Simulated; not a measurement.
# YBi2ClO4: moving Cl off its site

YBi2ClO4, P4/mmm, a = 3.849 Å, c = 8.885 Å (as given, not relaxed at this level: -4.1 GPa, forces to 0.40 eV/Å). The structure is a COD entry; whether it is the stable form wasn't checked. The program: LDA, PAW, 420 eV, Γ-centred 8×8×4 mesh on 8 atoms, Gaussian smearing 0.05 eV; no spin polarisation.

```
CELL_PARAMETERS angstrom
3.84930 0.00000 0.00000
0.00000 3.84930 0.00000
0.00000 0.00000 8.88500
ATOMIC_POSITIONS crystal
Y 0.00000 0.00000 0.00000
Bi 0.50000 0.50000 0.71930
Bi 0.50000 0.50000 0.28070
Cl 0.00000 0.00000 0.50000
O 0.50000 0.00000 0.84600
O 0.00000 0.50000 0.84600
O 0.50000 0.00000 0.15400
O 0.00000 0.50000 0.15400
```

Atom 4 (Cl) moves by x along the unit vector (-0.575, -0.575, 0.582), with its periodic images; all else is held. y is the free energy of the cell over the start, F the force along the path summed over the moved atoms. Symmetry makes y even in x.

| x (Å) | y (meV) | F (eV/Å) |
| --- | --- | --- |
| -0.600 | 348.9 | 1.53 |
| -0.200 | 28.7 | 0.30 |
| 0.000 | 0.0 | 0.00 |
| 0.100 | 7.0 | -0.14 |
| 0.300 | 67.9 | -0.49 |
| 0.400 | 129.1 | -0.74 |
| 0.500 | ? | ? |

Question: Fit y = c2 x² + c4 x⁴ to the energies of the other rows, give the force constant, and predict energy and force of the missing row.

Answer: Least squares on the rows shown. y = 679.95 x² + 803.12 x⁴. The force constant is 2 c2 = 1.36 eV/Å², for the cell as given, at -4.1 GPa (for all images moving together, not for a lone atom). The force −dy/dx at the missing row is -1.08 eV/Å (computed -1.08). At x = 0.500 the fit asked for gives 220.2 meV. The run gave 219.4 meV, so the fit is 0.8 meV too high, a small miss on the scale of the series.

Spin–orbit coupling is left out, which can shift energies with elements as heavy as these.

Timing: 7 of the runs behind this (LDA single point; inputs of 8 atoms) took 14 to 41 s of wall time each (median 37 s), on 2 threads (processor not recorded). Launch command: `dft run input.yaml --threads 2 --pin off --max-ram 2560MiB --backend cpu --events-out ev --progress --plain --runs-dir out`. The program was a development build.
